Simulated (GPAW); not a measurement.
# InP (F-43m) in GPAW: further runs

Aim: see how the results for InP move with the level of theory and the settings. Levels: PBEsol, r2SCAN. Tasks: equation of state.

All numbers are computed with GPAW 26.7.0; they aren't measurements. Logs are shortened: lines on timing, memory, paths and dates and some standing lists are left out, and cuts for length are marked. The log counts tension as positive stress, the text compression.

**Measured values to compare with.**

A printed reference work, data compilation reports, for a bulk crystal of InP: bulk modulus 71 GPa.

How close the calculation comes is told below.

### 1 Starting point

The structure is cubic, space group F-43m (No. 216). The conventional cell has a = 5.861 Å, b = 5.861 Å, c = 5.861 Å, α = 90.00°, β = 90.00°, γ = 90.00°. In (site symmetry -43m) is surrounded by 4 P at 2.54 Å. P (site symmetry -43m) is surrounded by 4 In at 2.54 Å.

### 2 Equation of state, PBEsol

File run.py:

```python
from ase import Atoms
from ase.eos import EquationOfState
from ase.io import Trajectory
from ase.units import GPa
from gpaw import GPAW, PW, setup_paths

setup_paths.insert(0, '.')

atoms = Atoms(['In', 'P'],
              cell=[[0.0, 2.9305, 2.9305],
                    [2.9305, 0.0, 2.9305],
                    [2.9305, 2.9305, 0.0]],
              scaled_positions=[[0.0, 0.0, 0.0],
                                [0.75, 0.75, 0.75]],
              pbc=True)

traj = Trajectory('eos.traj', 'w')
volumes, energies = [], []
for x in [0.94, 0.96, 0.98, 1.0, 1.02, 1.04, 1.06]:
    a = atoms.copy()
    a.set_cell(atoms.cell * x**(1 / 3), scale_atoms=True)
    calc = GPAW(mode=PW(600),
                xc='PBEsol',
                kpts={'size': (8, 8, 8), 'gamma': True},
                occupations={'name': 'fermi-dirac', 'width': 0.05},
                nbands=18,
                convergence={'density': 1e-05, 'energy': 1e-05},
                maxiter=150,
                txt=f'eos-{x:.2f}.txt')
    a.calc = calc
    energies.append(a.get_potential_energy(force_consistent=True))
    volumes.append(a.get_volume())
    p = -a.get_stress()[:3].mean() / GPa
    calc.write(f'eos-{x:.2f}.gpw')
    traj.write(a)
    print(f'{x:.2f} {volumes[-1]:10.4f} A^3 {energies[-1]:14.6f} eV {p:9.3f} GPa', flush=True)

v0, e0, B = EquationOfState(volumes, energies, eos='birchmurnaghan').fit()
print(f'V0 = {v0:.4f} A^3, E0 = {e0:.6f} eV, B0 = {B / GPa:.2f} GPa')
```

Potentials or basis: PAW data sets generated in the run's folder for this functional, pw.

Run with:

```console
$ gpaw-setup -f PBEsol In P
$ OMP_NUM_THREADS=1 python run.py
```

Standard output:

```text
__  _  _
 | _ |_)|_||  |
 |__||  | ||/\| - 26.7.0

Input parameters:
  mode=PW(ecut=600.0),
  convergence={'density': 1e-05, 'energy': 1e-05},
  kpts=MonkhorstPack(size=(8, 8, 8), gamma=True),
  maxiter=150,
  nbands=18,
  occupations=Occupations(name='fermi-dirac', width=0.05),
  xc=XC(name='PBEsol')

Diagonalizing LCAO Hamiltonian
Converting LCAO to pw mode

                    P

       In

Atoms  # Å, Bohr magnetons
|   | symbol |        x |        y |        z |    initial magnetic moments |
|---|--------|----------|----------|----------|-----------------------------|
| 0 |     In | 0.000000 | 0.000000 | 0.000000 | ( 0.0000,  0.0000,  0.0000) |
| 1 |      P | 4.306016 | 4.306016 | 4.306016 | ( 0.0000,  0.0000,  0.0000) |

Unit cell  # Å
| periodic |        x |        y |        z |  lengths |    angles |
|----------|----------|----------|----------|----------|-----------|
|      yes | 0.000000 | 2.870677 | 2.870677 | 4.059750 | 60.000000 |
|      yes | 2.870677 | 0.000000 | 2.870677 | 4.059750 | 60.000000 |
|      yes | 2.870677 | 2.870677 | 0.000000 | 4.059750 | 60.000000 |

Number of symmetries: 24
Symmetry operations  # r_c * U_cc + t_c -> r_c
|    | kind |            matrix            |
|----|------|------------------------------|
|  0 |  E   |  1, 0, 0,  0, 1, 0,  0, 0, 1 |
|  1 |  σ   |  1, 0, 0,  0, 0, 1,  0, 1, 0 |
|  2 |  σ   |  1, 0,-1,  0, 1,-1,  0, 0,-1 |
|  3 |  C3  |  1, 0,-1,  0, 0,-1,  0, 1,-1 |
|  4 |  C3  |  1,-1, 0,  0,-1, 1,  0,-1, 0 |
|  5 |  σ   |  1,-1, 0,  0,-1, 0,  0,-1, 1 |
|  6 |  σ   |  0, 1, 0,  1, 0, 0,  0, 0, 1 |
|  7 |  C3  |  0, 1, 0,  0, 0, 1,  1, 0, 0 |
|  8 |  C2  |  0, 1,-1,  1, 0,-1,  0, 0,-1 |
|  9 |  S4  |  0, 1,-1,  0, 0,-1,  1, 0,-1 |
| 10 |  C3  |  0, 0, 1,  1, 0, 0,  0, 1, 0 |
| 11 |  σ   |  0, 0, 1,  0, 1, 0,  1, 0, 0 |
| 12 |  S4  |  0, 0,-1,  1, 0,-1,  0, 1,-1 |
| 13 |  C3  |  0, 0,-1,  0, 1,-1,  1, 0,-1 |
| 14 |  S4  |  0,-1, 1,  1,-1, 0,  0,-1, 0 |
| 15 |  C2  |  0,-1, 1,  0,-1, 0,  1,-1, 0 |
| 16 |  C3  |  0,-1, 0,  1,-1, 0,  0,-1, 1 |
| 17 |  S4  |  0,-1, 0,  0,-1, 1,  1,-1, 0 |
| 18 |  S4  | -1, 1, 0, -1, 0, 1, -1, 0, 0 |
| 19 |  C3  | -1, 1, 0, -1, 0, 0, -1, 0, 1 |
| 20 |  C3  | -1, 0, 1, -1, 1, 0, -1, 0, 0 |
| 21 |  S4  | -1, 0, 1, -1, 0, 0, -1, 1, 0 |
| 22 |  σ   | -1, 0, 0, -1, 1, 0, -1, 0, 1 |
| 23 |  C2  | -1, 0, 0, -1, 0, 1, -1, 1, 0 |

BZ-sampling:
  Number of BZ points: 512
  Number of IBZ points: 29

  Monkhorst-Pack size: [8, 8, 8]
  Monkhorst-Pack shift: [0.0625, 0.0625, 0.0625]

K-points  # in reciprocal-cell coordinates
|     |                                coordinates |     weight |
|-----|--------------------------------------------|------------|
|   0 | (  0.00000000,   0.00000000,   0.00000000) | 0.00195312 |
|   1 | (  0.12500000,   0.12500000,   0.00000000) | 0.01171875 |
|   2 | (  0.12500000,   0.12500000,   0.12500000) | 0.01562500 |
|   3 | (  0.25000000,   0.12500000,   0.12500000) | 0.02343750 |
|   4 | (  0.25000000,   0.25000000,   0.00000000) | 0.01171875 |
|   5 | (  0.25000000,   0.25000000,   0.12500000) | 0.04687500 |
|   6 | (  0.25000000,   0.25000000,   0.25000000) | 0.01562500 |
|   7 | (  0.37500000,   0.25000000,  -0.37500000) | 0.04687500 |
|   8 | (  0.37500000,   0.25000000,   0.12500000) | 0.04687500 |
|   9 | (  0.37500000,   0.25000000,   0.25000000) | 0.04687500 |
| ... |                                            |            |
|  28 | (  0.50000000,   0.50000000,   0.50000000) | 0.00781250 |

Plane wave coefficients: 1604
Cutoff: 600.0 eV

Spin-components: 1 (collinear spins)
Bands:           18
Projectors:      11
Spin-degeneracy: 2
Datatype:        complex128

Parallelization:
  kpt:    1
  domain: 1
  band:   1

Density:
  Valence electrons: 18.0
  Components: 1
  Grid points: [24 24 24]
  Charge: 0.0  # |e|

Potential:
  Grid points: [24 24 24]

species:
  In:
    name:    Indium
    Z:       49.0
    valence: 13
    core:    36
    charge:  0.0  # [|e|]
    compensation charges:
      type: gauss
      rc: 0.36  # [Å]
      lmax: 2
    cutoffs:
      filter: 2.09  # [Å]
      core: 2.48  # [Å]
    projectors
    | kind |    occ | energy [eV] | rcut [Å] |
    |------|--------|-------------|----------|
    |   5s |  2.000 |      -8.248 |    1.185 |
    |   5p |  1.000 |      -2.521 |    1.244 |
    |   4d | 10.000 |     -18.596 |    1.148 |
    |    s |        |      18.964 |    1.185 |
    |    p |        |      24.691 |    1.244 |
    |    d |        |       8.615 |    1.148 |

    Using partial waves for In as LCAO basis

  P:
    name:    Phosphorus
    Z:       15.0
    valence: 5
    core:    10
    charge:  0.0  # [|e|]
    compensation charges:
      type: gauss
      rc: 0.30  # [Å]
      lmax: 2
    cutoffs:
      filter: 1.69  # [Å]
      core: 1.81  # [Å]
    projectors
    | kind |    occ | energy [eV] | rcut [Å] |
    |------|--------|-------------|----------|
    |   3s |  2.000 |     -13.916 |    0.953 |
    |   3p |  3.000 |      -5.479 |    0.953 |
    |    s |        |      13.296 |    0.953 |
    |    p |        |      21.732 |    0.953 |
    |    d |        |       0.000 |    0.953 |

    Using partial waves for P as LCAO basis

Reference energy: -169189.500966  # eV

eigensolver:
  PPCG
  Converge bands: occupied
  niter=2

density mixing:
  MSR1-Mixer
  Pratt-step length: 0.05
  Maximum mixing coefficient: 0.75
  Old densities: 10
  SVD Regularization: 0.005
  Good broyden scale: 1.0
  Trust region scale: 1.0
  Backstep threshold: 4.0
  History deletion threshold: 6.0
  Fourier metric: weight=20.0, sigma=0.015

occupation numbers:
  Fermi-Dirac:
    width: 0.0500  # eV

poisson solver:
  ecut: 4800.0  # eV

xc functional:
  name: PBEsol with 2 nearest neighbor stencil

convergence criteria:
[... 6 lines left out ...]
|iter     | |      energy | eigst |  dens |
|---------|-|-------------|-------|-------|
|iter:   1| |   -9.704682 | -0.23 |       |
|iter:   2| |   -9.630231 | -2.20 | -1.13 |
|iter:   3| |   -9.333328 | -1.80 | -1.17 |
|iter:   4| |   -9.330091 | -3.24 | -1.77 |
|iter:   5| |   -9.329784 | -4.05 | -2.28 |
|iter:   6| |   -9.329810 | -5.55 | -3.07 |
|iter:   7| |   -9.329812c| -6.51 | -3.61 |
|iter:   8| |   -9.329812c| -8.27c| -4.60 |
|iter:   9| |   -9.329812c| -8.59c| -5.33c|

Converged in 9 steps
Energy contributions relative to reference atoms: (reference = -169189.500966)

Energy contributions:
  Kinetic:          25.372035
  Coulomb:         -22.714896
  Zero:              0.122133
  External:          0.000000
  Xc:              -12.109085
  Entropy:          -0.000001
  Spinorbit:         0.000000
  ----------------------------
  Free energy:      -9.329813
  Extrapolated:     -9.329812

dipole moment: (-16.476097, -16.476097, -16.476097)  # |e|*Ang

Fermi level: 6.004
Eigenvalues  # (at kpt = [0.000, 0.000, 0.000])
| band index |      eig [eV] | occ [0-2] |
|------------|---------------|-----------|
|          0 |        -8.719 |     2.000 |
|          1 |        -8.719 |     2.000 |
|          2 |        -8.719 |     2.000 |
|          3 |        -8.529 |     2.000 |
|          4 |        -8.529 |     2.000 |
|          5 |        -6.493 |     2.000 |
[... 10 lines left out ...]
|         16 |        16.699 |     0.000 |
|         17 |        16.699 |     0.000 |

Gap: 0.938 eV
Transition (v -> c):
  (s=0, k=0, n=8, [0.00, 0.00, 0.00]) -> (s=0, k=0, n=9, [0.00, 0.00, 0.00])
No difference between direct/indirect transitions

Stress tensor  # eV/Ang^3
|         x |         y |         z |
|-----------|-----------|-----------|
| -0.033121 | -0.000000 | -0.000000 |
| -0.000000 | -0.033121 |  0.000000 |
| -0.000000 |  0.000000 | -0.033121 |

# Writing to eos-0.94.gpw (mode='')
```

It took 98 s on 1 thread of Arm Neoverse V2, shared host; peak memory 0.25 GiB.

Results:

```yaml
Equilibrium_volume: 25.32 Å³/atom
Bulk_modulus: 67 GPa
Pressure_derivative_of_the_bulk_modulus: 4.7
```

Energy against volume, from the lowest point:
| volume (Å³/atom) | energy (meV/atom) |
| --- | --- |
| 23.657 | 25.86 |
| 24.160 | 11.96 |
| 24.663 | 3.54 |
| 25.167 | 0.00 |
| 25.670 | 0.82 |
| 26.173 | 5.54 |
| 26.677 | 13.75 |

### 3 Equation of state, r2SCAN

Changes to run.py since step 2:

```diff
@@ -4,5 +4,3 @@
 from ase.units import GPa
-from gpaw import GPAW, PW, setup_paths
-
-setup_paths.insert(0, '.')
+from gpaw import GPAW, PW
 
@@ -22,3 +20,3 @@
     calc = GPAW(mode=PW(600),
-                xc='PBEsol',
+                xc='MGGA_X_R2SCAN+MGGA_C_R2SCAN',
                 kpts={'size': (8, 8, 8), 'gamma': True},
```

Potentials or basis: GPAW PAW data sets (gpaw-data 1.2.1), pw.

Run with:

```console
$ OMP_NUM_THREADS=1 python run.py
```

It took 7.5 min on 1 thread of Arm Neoverse V2, shared host; peak memory 0.88 GiB.

It converged, with:

```
Equilibrium volume : 25.72 Å³/atom (rough: see the caveat)
Bulk modulus       : 69 GPa (rough)
```

Energy against volume, from the lowest point:
| volume (Å³/atom) | energy (meV/atom) |
| --- | --- |
| 23.657 | 41.36 |
| 24.160 | 22.76 |
| 24.663 | 10.06 |
| 25.167 | 2.65 |
| 25.670 | 0.00 |
| 26.173 | 1.62 |
| 26.677 | 7.06 |

Caveat: the PAW data sets were made with another functional, which shifts forces and pressure a little.

### 4 How close it comes

Step 2. Against the measured bulk modulus of InP, 71 GPa (a printed reference work, data compilation), the calculated 67 GPa is off by -5.0 %. The fit is for a static lattice scaled at fixed shape and fixed fractional positions.
